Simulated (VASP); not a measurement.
Runs of VASP 6.6.1 on CeB2Rh3. Symmetry: P6/mmm, No. 191, hexagonal system. Conventional cell: a = 5.499 Å, b = 5.499 Å, c = 3.085 Å, α = 90.00°, β = 90.00°, γ = 120.00°. Ce (site symmetry 6/mmm) is surrounded by 2 Ce at 3.08 Å and 12 Rh at 3.15 Å and 6 B at 3.17 Å. Rh (site symmetry mmm) is surrounded by 4 B at 2.21 Å. B (site symmetry -6m2) has 6 Rh at 2.21 Å as nearest neighbours. 

| task | level | cell | k mesh | cutoff (eV) | gap on the mesh (eV) | pressure (GPa) | moment (μB) | relaxed volume (Å³/atom) |
| --- | --- | --- | --- | --- | --- | --- | --- | --- |
| relaxation of cell and atoms | RPBE | relaxed | 5 × 5 × 7 | 600 | none | 0.0 | 0.00 | (a) |
| relaxation of cell and atoms | revPBE | relaxed | 5 × 5 × 7 | 600 | none | 0.2 | 0.00 | 13.61 |
| band structure | BLYP | as given | 6 × 6 × 9 | 520 | - | 9.8 | 0.00 | - |
| band structure | revPBE | as given | 6 × 6 × 9 | 520 | - | - | 0.00 | - |
| band structure | RPBE | as given | 6 × 6 × 9 | 520 | - | 3.5 | (b) | - |

Alike in all rows: potentials or basis VASP PAW PBE potentials, release 64 (Ce, Rh_pv, B); spin collinear, ferromagnetic start; smearing fermi-dirac 0.05 eV.

**Question.** Estimate the missing entries.

**Answer.** (a) 13.69; (b) 0.79.

Caveats: the magnetic or orbital state may not be the lowest; the PAW data sets were made with another functional, which shifts forces and pressure a little; spin-orbit coupling is left out, which moves the levels of the heavy elements; without U or exact exchange the f levels are misplaced, which can close gaps and shift moments and volumes.

A k mesh can miss the band edges, and the runs leave out spin-orbit coupling on Ce, Rh.

A gap of «none» marks a metal or a gap under the smearing width.

Runs at the PBE level aren't shown here.

Wall times with 6 atoms in the input: revPBE band structure, 8.1 min; RPBE band structure, 9.4 min; revPBE cell relaxation, 12 min; BLYP band structure, 14 min; RPBE cell relaxation, 18 min. They ran on one MPI rank of Intel Xeon 6975P-C (Granite Rapids). Launch command: `mpirun -np 1 vasp_std > vasp.out`. The times give a sense of scale, and aren't a controlled comparison. The hosts were shared with other jobs, which can slow a run.
